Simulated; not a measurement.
# GaAs (P6_3mc): notebook

One crystal, GaAs, is run at these levels: PBEsol; tasks: relaxation of cell and atoms.

Program: an electronic-structure code. These are calculated values, not measurements. Logs are shortened: lines on timing, memory, paths and dates and some standing lists are left out, and cuts for length are marked.

## Step 1: The structure

The structure is hexagonal, space group P6_3mc (No. 186). The conventional cell has a = 3.994 Å, b = 3.994 Å, c = 6.586 Å, α = 90.00°, β = 90.00°, γ = 120.00°. As (site symmetry 3m) is surrounded by 4 Ga at 2.45 to 2.46 Å. Ga (site symmetry 3m) has 4 As at 2.45 to 2.46 Å as nearest neighbours.

Measurements of this composition are mostly on another form, of space group No. 216.

## Step 2: Relaxation of cell and atoms, PBEsol

Input file input.yaml:

```yaml
crystal:
  lattice:
    - [3.9935904432, 0.0, 0.0]
    - [-1.9967952216, 3.4585507761, 0.0]
    - [0.0, 0.0, 6.58610919]
  atoms:
    - { symbol: As, position: [0.6666666667, 0.3333333333, 0.8740159] }
    - { symbol: As, position: [0.3333333333, 0.6666666667, 0.3740159] }
    - { symbol: Ga, position: [0.6666666667, 0.3333333333, 0.4999841] }
    - { symbol: Ga, position: [0.3333333333, 0.6666666667, 0.9999841] }
kpoints:
  mp_grid: { grid: [8, 8, 4] }
scf:
  occupations: { method: fermi_dirac, width: 0.05 }
hamiltonian:
  xc: pbesol
  pseudopotentials: { kind: all_electron, lapw: { basis_error: 0.002 } }
output:
  forces: true
  stress: true
relax:
  f_tol: 0.02
  max_steps: 60
  cell: {}
```

Potentials or basis: all-electron LAPW, scalar-relativistic.

Run with:

```sh
$ dft run input.yaml --threads 2 --pin off --max-ram 8192MiB --backend cpu --events-out ev --progress --plain --runs-dir out
```

The log of the run:

```text
Warning: RAYON_NUM_THREADS=2 ignored (pool sized by the plan → 2); use --threads N
The last accepted step is kept in <dir> (removed where the run ends without a failure and the disk answers)
LAPW: plane waves up to 9.079 Å⁻¹, error target 2.0e-3 eV per atom; small_component_spin mean_spin; Ga in spheres of 1.198 Å, 21 of its electrons in bands, Dirac shells []; As in spheres of 1.179 Å, 23 of its electrons in bands, Dirac shells [] (how accurate: hamiltonian.pseudopotentials.lapw.basis_error, Limitations)
Engine: dft, aarch64-unknown-linux-gnu
Pseudopotentials: kind: all_electron
Pseudopotential: As, LAPW, valence charge 23, lapw/all_electron/scalar/gaussian/As, Koelling and Harmon's equation, gaussian nucleus
Pseudopotential: Ga, LAPW, valence charge 21, lapw/all_electron/scalar/gaussian/Ga, Koelling and Harmon's equation, gaussian nucleus
Functional definition: PBEsol
  exchange = pbesol_x
  correlation = pbesol_c
Crystal: 4 atoms, lattice volume = 90.968 Å³
Basis set: ecut = 314.05144607812116 eV, 1123 PW (Γ), exchange–correlation at level 2
Bands: 53, of which v1, the nominal top of the filled ones, is band 44 counted from 1 (43 counted from 0)
Symmetry: 12 space group operations
Space group: P63mc (ITA 186), of the structure as read, at distance tolerance 4.5e-5 Å
k-points: 30 of 256 (time reversal used)
Non-local potential: As, projectors of the file, none
Non-local potential: Ga, projectors of the file, none
Initial density: superposition of atomic densities (chi_scale 0.1, normalization cell, long waves kept (reshape's long-wave potential 0.00 eV rms))
Initial wavefunctions: plane waves of lowest kinetic energy (no species holds an atomic orbital)
Functional: x = pbesol(κ = 0.804, μ = 0.12345679012345678), c = pbesol(β = 0.046)
iter 1 solved again at ethr=1.23e-3 eV; its pass at ethr=1.00e-1 eV (dr2=1.08e0 eV) is discarded
SCF iter   1: F=—  HF=-228683.340934 eV  |F-HF|=—  |Δ(HF+E_count)|=         —  Δρ=3.02e-2  dr2=1.08e0  ethr=1.23e-3  ⟨swp⟩=2.0  Hψ=9771  notcnv=0
preconditioner: auto → Resta (q_TF=auto, 2.713 Å⁻¹)  ε∞=3.3  [insulator: Δε(μ)=0.637 eV  Ē_g=15.434 eV  σ=0.050 eV  W_gap=1.00  n_scr=34 (ndim 8)  ℏωp=23.4 eV  f_vac=0.111  D(μ)=0.00/eV (n_scr^D=0)  ε∞_Penn≈3.3]
SCF iter   2: F=—  HF=-228683.061035 eV  |F-HF|=—  |Δ(HF+E_count)|=   2.80e-1  Δρ=1.67e-2  dr2=3.24e-1  ethr=1.23e-3  ⟨swp⟩=2.0  Hψ=4664  notcnv=0
SCF iter   3: F=—  HF=-228683.008770 eV  |F-HF|=—  |Δ(HF+E_count)|=   5.23e-2  Δρ=7.08e-3  dr2=6.52e-2  ethr=3.68e-4  ⟨swp⟩=2.0  Hψ=4662  notcnv=0
SCF iter   4: F=—  HF=-228682.972349 eV  |F-HF|=—  |Δ(HF+E_count)|=   3.64e-2  Δρ=2.38e-3  dr2=9.69e-3  ethr=7.41e-5  ⟨swp⟩=2.0  Hψ=4592  notcnv=0
iter 5 solved again at ethr=7.04e-7 eV; its pass at ethr=1.10e-5 eV (dr2=6.20e-4 eV) is discarded
SCF iter   5: F=—  HF=-228682.971828 eV  |F-HF|=—  |Δ(HF+E_count)|=         —  Δρ=6.29e-4  dr2=6.18e-4  ethr=7.04e-7  ⟨swp⟩=2.0  Hψ=7677  notcnv=0
[... 15 lines left out ...]
iter 3 solved again at ethr=3.57e-10 eV; its pass at ethr=4.15e-9 eV (dr2=3.14e-7 eV) is discarded
SCF iter   3: F=—  HF=-228682.972789 eV  |F-HF|=—  |Δ(HF+E_count)|=   3.15e-8  Δρ=1.29e-5  dr2=3.14e-7  ethr=3.57e-10  ⟨swp⟩=2.0  Hψ=7700  notcnv=0
SCF iter   4: F=—  HF=-228682.972788 eV  |F-HF|=—  |Δ(HF+E_count)|=   5.05e-7  Δρ=7.31e-6  dr2=1.06e-7  ethr=3.57e-10  ⟨swp⟩=2.5  Hψ=4412  notcnv=0
SCF iter   5: F=-228682.972788 eV  HF=-228682.972788 eV  |F-HF|=3.84e-9  |Δ(HF+E_count)|=   6.69e-8  Δρ=1.99e-6  dr2=6.15e-9  ethr=1.20e-10  ⟨swp⟩=3.0  Hψ=4600  notcnv=0
SCF 2 converged in 5 iterations: F = -228682.972788 eV  dr2 = 6.15e-9
relax step   2: F+E_penalty+E_count = -228682.97278814 eV  Δ(F+E_penalty+E_count) = -3.939e-4 eV  max|allowed force component| = 4.457e-3 eV/Å  Δτ_max = 0.0002 Å  P = -0.045 GPa  Ω = 90.623 Å³  (5 SCF iters, accepted)
iter 1 solved again at ethr=6.88e-12 eV; its pass at ethr=1.00e-1 eV (dr2=6.05e-9 eV) is discarded
SCF iter   1: F=—  HF=-228682.972781 eV  |F-HF|=—  |Δ(HF+E_count)|=         —  Δρ=1.97e-6  dr2=6.05e-9  ethr=8.67e-12 (applied; sched 6.88e-12)  ⟨swp⟩=5.2  Hψ=8197  notcnv=0  reapply=3
preconditioner: auto → Resta (q_TF=auto, 2.715 Å⁻¹)  ε∞=3.2  [insulator: Δε(μ)=0.433 eV  Ē_g=15.852 eV  σ=0.050 eV  W_gap=0.97  n_scr=34 (ndim 8)  ℏωp=23.4 eV  f_vac=0.188  D(μ)=0.01/eV (n_scr^D=0)  ε∞_Penn≈3.2]
SCF iter   2: F=-228682.972781 eV  HF=-228682.972781 eV  |F-HF|=4.05e-9  |Δ(HF+E_count)|=   4.13e-9  Δρ=1.35e-6  dr2=2.82e-9  ethr=6.87e-12  ⟨swp⟩=2.9  Hψ=4441  notcnv=0
SCF 3 converged in 2 iterations: F = -228682.972781 eV  dr2 = 2.82e-9
relax step   3: F+E_penalty+E_count = -228682.97278147 eV  Δ(F+E_penalty+E_count) = +6.673e-6 eV  max|allowed force component| = 4.464e-3 eV/Å  Δτ_max = 0.0000 Å  P = -0.044 GPa  Ω = 90.623 Å³  stress off target by 4.64e-2 GPa  SCF on the basis re-selected at this cell (its energy is not comparable with the rows above)  (2 SCF iters)
basis re-selected at this cell: Δ(F+E_penalty+E_count) = +6.673e-6 eV, ΔP = +0.000 GPa vs the last step (what re-selecting the basis moved, after the strain that the cell walked since its last selection, with what the two solves' SCF thresholds leave and, on support functions, any second-order correction that the steps lacked; it is no measure of the basis error at this ecutwfc). This SCF's stress stands 4.64e-2 GPa from its target on what of the cell is left free (relax.cell.stress_tol is 5.00e-2 GPa) and its largest allowed force component is 4.46e-3 eV/Å (relax.f_tol is 2.00e-2 eV/Å): within both
SCF converged after 2 iterations
Free energy (F): -228682.972781 eV
Harris-Foulkes:  -228682.972781 eV  (|F-HF|=4.05e-9)
Internal energy: -228682.972699 eV  (E = F + TS)
E sigma→0 (E₀):  -228682.972740 eV
Entropy (-TS):   -0.000083 eV (-0.021 meV/atom)
Fermi energy:    9.513071 eV
--- Per-component energies (eV) ---
  E_band       = -4249.821480
  E_kinetic    = 233481.692813
  E_xc         = -8515.341683
  E_electrostatic = -453649.323829  (all electrons and nuclei)
  E_smearing   = -0.000083  (= −TS)
  E_closure    = 0.000000  (closes the sum)
  E_atoms      = -228664.861545  (free atoms, spherical and without spin; not in F)
  Σ components = -228682.972781   (vs F -228682.972781, Δ=0.00e0)
  Basis errors (estimates in eV, not in F): energy 8.4e-4 per atom: plane waves 7.8e-4 (4.7e-4 summed), levels above the bands 6.4e-63, relativity 3.2e-8, radial functions 6.3e-5, core shells 1.0e-10; eigenvalues (radial functions only) 7.2e-7; not estimated: angular momenta, meshes, grids; target (lapw.basis_error) 2.0e-3; muffin-tin radii Ga 1.196 Å, As 1.178 Å
--- Forces (eV/Å), atoms counted from 1 ---
  atom   1  As     0.00000000     0.00000000    -0.00446349
  atom   2  As     0.00000000    -0.00000000    -0.00446349
  atom   3  Ga     0.00000000     0.00000000     0.00446526
  atom   4  Ga     0.00000000    -0.00000000     0.00446526
  max |Σ_I F_I| component: 3.53e-6 eV/Å
--- Stress (GPa, compression-positive) ---
       -0.046406       0.000000       0.000000
        0.000000      -0.046406      -0.000000
        0.000000      -0.000000      -0.040577
  P = ⅓ Tr σ = -0.0445 GPa (-0.445 kbar)
--- Relaxed structure (2 steps of the walk, 2 accepted, 1 SCFs on fresh bases) ---
  F+E_penalty+E_count = -228682.97278147 eV   max|allowed force component| = 4.464e-3 eV/Å   (the final SCF, on the basis selected at the relaxed cell)
  cell:  # Å, volume = 90.6232 Å³
    - [3.9898641809143593, 0.0, 0.0]
    - [-1.9949320904571797, 3.4553237383214266, 0.0]
    - [0.0, -4.700628825356261e-35, 6.5734397252736345]
  atoms:
    - { symbol: As, position: [0.6666666666666666, 0.3333333333333333, 0.8740523857835876] }
    - { symbol: As, position: [0.3333333333333333, 0.6666666666666666, 0.3740523857835876] }
    - { symbol: Ga, position: [0.6666666666666666, 0.3333333333333333, 0.4999476142164124] }
    - { symbol: Ga, position: [0.3333333333333333, 0.6666666666666666, 0.9999476142164124] }
```

It took 80 s on 2 threads of Arm Neoverse V1, shared host; peak memory 0.51 GiB.

What came out:

* Free energy: -228682.9728 eV
* Relaxed volume: 22.66 Å³/atom
* Relaxed cell: a = 3.990 Å, b = 3.990 Å, c = 6.573 Å, α = 90.00°, β = 90.00°, γ = 120.00°
* Space group after relaxing (to 0.05 Å): P6_3mc (No. 186)
* Energy gained by relaxing: 0.1 meV/atom
* Ionic steps: 3
* Pressure after relaxing: 0.0 GPa
* Largest force after relaxing: 0.004 eV/Å
* Band gap on the k mesh: 0.43 eV

Forces on the atoms (eV/Å):
```
As   0.000  0.000 -0.004
As   0.000  0.000 -0.004
Ga   0.000  0.000  0.004
Ga   0.000  0.000  0.004
```

Step by step:
| step | energy change (eV) | largest force (eV/Å) | volume (Å³) |
| --- | --- | --- | --- |
| 1 | 0.0000 | 0.0068 | 90.97 |
| 2 | -0.0004 | 0.0045 | 90.62 |
| 3 | -0.0004 | 0.0045 | 90.62 |

Final structure:
```
CELL_PARAMETERS angstrom
3.98986 0.00000 0.00000
-1.99493 3.45532 0.00000
0.00000 0.00000 6.57344
ATOMIC_POSITIONS crystal
As 0.66667 0.33333 0.87405
As 0.33333 0.66667 0.37405
Ga 0.66667 0.33333 0.49995
Ga 0.33333 0.66667 0.99995
```

## Step 3: Relaxation of cell and atoms, PBEsol, target pressure 5 GPa, at which the enthalpy is minimised

input.yaml, as its differences from that of step 2:

```diff
@@ -23,2 +23,2 @@
   max_steps: 60
-  cell: {}
+  cell: { p_target: 5 }
```

Potentials or basis: all-electron LAPW, scalar-relativistic.

Run with:

```sh
$ dft run input.yaml --threads 2 --pin off --max-ram 8192MiB --backend cpu --events-out ev --progress --plain --runs-dir out
```

Wall time 87 s (2 threads of Arm Neoverse V1, shared host); peak memory 0.51 GiB.

It converged, with:

```yaml
Free_energy: -228682.8924 eV
Relaxed_volume: 21.27 Å³/atom
Relaxed_cell: a = 3.906 Å, b = 3.906 Å, c = 6.440 Å, α = 90.00°, β = 90.00°, γ = 120.00°
Space_group_after_relaxing_to_0.05_Å: P6_3mc (No. 186)
Energy_change_on_relaxing_the_enthalpy_is_what_falls: +20.0 meV/atom
Ionic_steps: 3
Pressure_after_relaxing: 5.0 GPa
Band_gap_on_the_k_mesh: 0.79 eV
```

Forces in eV/Å, atoms in the order of the input:
```
As   0.000  0.000 -0.002
As   0.000  0.000 -0.002
Ga   0.000  0.000  0.002
Ga   0.000  0.000  0.002
```

Stress tensor (GPa, compression positive):
```
4.96 0.00 0.00
0.00 4.96 0.00
0.00 0.00 5.04
```

The path:
```csv
step,energy change (eV),largest force (eV/Å),volume (Å³)
1,0.0000,0.0068,90.97
2,0.0800,0.0020,85.08
3,0.0800,0.0020,85.08
```

Final structure:
```yaml
crystal:
  lattice:
    - [3.90589, 0.00000, 0.00000]
    - [-1.95295, 3.38260, 0.00000]
    - [0.00000, 0.00000, 6.43990]
  atoms:
    - { symbol: As, position: [0.66667, 0.33333, 0.87382] }
    - { symbol: As, position: [0.33333, 0.66667, 0.37382] }
    - { symbol: Ga, position: [0.66667, 0.33333, 0.50018] }
    - { symbol: Ga, position: [0.33333, 0.66667, 0.00018] }
```

A k mesh can miss the band edges.

## Step 4: Relaxation of cell and atoms, PBEsol, target pressure 10 GPa, at which the enthalpy is minimised

input.yaml, as its differences from that of step 3:

```diff
@@ -23,2 +23,2 @@
   max_steps: 60
-  cell: { p_target: 5 }
+  cell: { p_target: 10 }
```

Potentials or basis: all-electron LAPW, scalar-relativistic.

Run with:

```sh
$ dft run input.yaml --threads 2 --pin off --max-ram 8192MiB --backend cpu --events-out ev --progress --plain --runs-dir out
```

The log of the run:

```text
Warning: RAYON_NUM_THREADS=2 ignored (pool sized by the plan → 2); use --threads N
[... 1 set-up line as earlier in the session ...]
LAPW: plane waves up to 9.079 Å⁻¹, error target 2.0e-3 eV per atom; small_component_spin mean_spin; Ga in spheres of 1.198 Å, 21 of its electrons in bands, Dirac shells []; As in spheres of 1.179 Å, 23 of its electrons in bands, Dirac shells [] (how accurate: hamiltonian.pseudopotentials.lapw.basis_error, Limitations)
[... 7 set-up lines as earlier in the session ...]
Crystal: 4 atoms, lattice volume = 90.968 Å³
Basis set: ecut = 314.05144607812116 eV, 1123 PW (Γ), exchange–correlation at level 2
Bands: 53, of which v1, the nominal top of the filled ones, is band 44 counted from 1 (43 counted from 0)
[... 2 set-up lines as earlier in the session ...]
k-points: 30 of 256 (time reversal used)
[... 5 set-up lines as earlier in the session ...]
iter 1 solved again at ethr=1.23e-3 eV; its pass at ethr=1.00e-1 eV (dr2=1.08e0 eV) is discarded
[... 60 lines left out ...]
SCF converged after 2 iterations
Free energy (F): -228682.703574 eV
Harris-Foulkes:  -228682.703574 eV  (|F-HF|=1.04e-8)
Internal energy: -228682.703573 eV  (E = F + TS)
E sigma→0 (E₀):  -228682.703574 eV
Entropy (-TS):   -0.000001 eV (-0.000 meV/atom)
Fermi energy:    11.538651 eV
--- Per-component energies (eV) ---
  E_band       = -4115.243910
  E_kinetic    = 233496.405102
  E_xc         = -8518.985907
  E_electrostatic = -453660.122768  (all electrons and nuclei)
  E_smearing   = -0.000001  (= −TS)
  E_closure    = 0.000000  (closes the sum)
  E_atoms      = -228664.861545  (free atoms, spherical and without spin; not in F)
  Σ components = -228682.703574   (vs F -228682.703574, Δ=0.00e0)
  Basis errors (estimates in eV, not in F): energy 9.8e-4 per atom: plane waves 9.1e-4 (5.6e-4 summed), levels above the bands 3.1e-64, relativity 2.9e-8, radial functions 6.4e-5, core shells 1.4e-10; eigenvalues (radial functions only) 9.1e-7; not estimated: angular momenta, meshes, grids; target (lapw.basis_error) 2.0e-3; muffin-tin radii Ga 1.152 Å, As 1.134 Å
--- Forces (eV/Å), atoms counted from 1 ---
  atom   1  As     0.00000000     0.00000000    -0.00033916
  atom   2  As     0.00000000    -0.00000000    -0.00033916
  atom   3  Ga     0.00000000     0.00000000     0.00034516
  atom   4  Ga     0.00000000    -0.00000000     0.00034516
  max |Σ_I F_I| component: 1.20e-5 eV/Å
--- Stress (GPa, compression-positive) ---
        9.989214       0.000000       0.000000
       -0.000000       9.989214       0.000000
        0.000000       0.000000       9.996653
  P = ⅓ Tr σ = 9.9917 GPa (99.917 kbar)
--- Relaxed structure (4 steps of the walk, 4 accepted, 1 SCFs on fresh bases) ---
  F+E_penalty+E_count = -228682.70357434 eV   max|allowed force component| = 3.422e-4 eV/Å   (the final SCF, on the basis selected at the relaxed cell)
  cell:  # Å, volume = 80.9849 Å³
    - [3.839465608520473, 5.187545814757862e-33, 0.0]
    - [-1.9197328042602364, 3.3250747539354077, -7.898982784836839e-34]
    - [0.0, -1.5042012241140035e-33, 6.343544195698143]
  atoms:
    - { symbol: As, position: [0.6666666666666665, 0.33333333333333326, 0.8735020116438474] }
    - { symbol: As, position: [0.33333333333333326, 0.6666666666666665, 0.37350201164384744] }
    - { symbol: Ga, position: [0.6666666666666665, 0.33333333333333326, 0.5004979883561527] }
    - { symbol: Ga, position: [0.33333333333333326, 0.6666666666666665, 1.0004979883561527] }
```

It took 2.3 min on 2 threads of Arm Neoverse V1, shared host; peak memory 0.52 GiB.

What came out:

```
Free energy                                            : -228682.7036 eV
Relaxed volume                                         : 20.25 Å³/atom
Relaxed cell                                           : a = 3.839 Å, b = 3.839 Å, c = 6.344 Å, α = 90.00°, β = 90.00°, γ = 120.00°
Space group after relaxing (to 0.05 Å)                 : P6_3mc (No. 186)
Energy change on relaxing (the enthalpy is what falls) : +67.2 meV/atom
Ionic steps                                            : 5
Pressure after relaxing                                : 10.0 GPa
Band gap on the k mesh                                 : 0.93 eV
```

Step by step:
```
step  energy change (eV)  largest force (eV/Å)  volume (Å³)
   1              0.0000                0.0068        90.97
   2              0.3508                0.0009        79.78
   3              0.2549                0.0007        81.21
   4              0.2688                0.0003        80.98
   5              0.2688                0.0003        80.98
```

Final structure:
```cif
data_structure
_symmetry_space_group_name_H-M 'P 1'
_symmetry_Int_Tables_number 1
_cell_length_a 3.8395
_cell_length_b 3.8395
_cell_length_c 6.3435
_cell_angle_alpha 90.000
_cell_angle_beta 90.000
_cell_angle_gamma 120.000
_cell_volume 80.98
loop_
_atom_site_label
_atom_site_type_symbol
_atom_site_fract_x
_atom_site_fract_y
_atom_site_fract_z
_atom_site_occupancy
As1 As 0.66667 0.33333 0.87350 1
As2 As 0.33333 0.66667 0.37350 1
Ga1 Ga 0.66667 0.33333 0.50050 1
Ga2 Ga 0.33333 0.66667 0.00050 1
```

## Step 5: The runs side by side

| cell | gap on the mesh (eV) | pressure (GPa) |
| --- | --- | --- |
| relaxed | 0.43 | 0.0 |
| relaxed to 5 GPa | 0.79 | 5.0 |
| relaxed to 10 GPa | 0.93 | 10.0 |

Alike in all rows: task relaxation of cell and atoms; level PBEsol; potentials or basis all-electron LAPW, scalar-relativistic; no spin polarisation; k mesh 8 × 8 × 4; smearing fermi-dirac 0.05 eV; basis error allowed 0.002 eV/atom.

Compare energies only between runs with the same functional and basis.
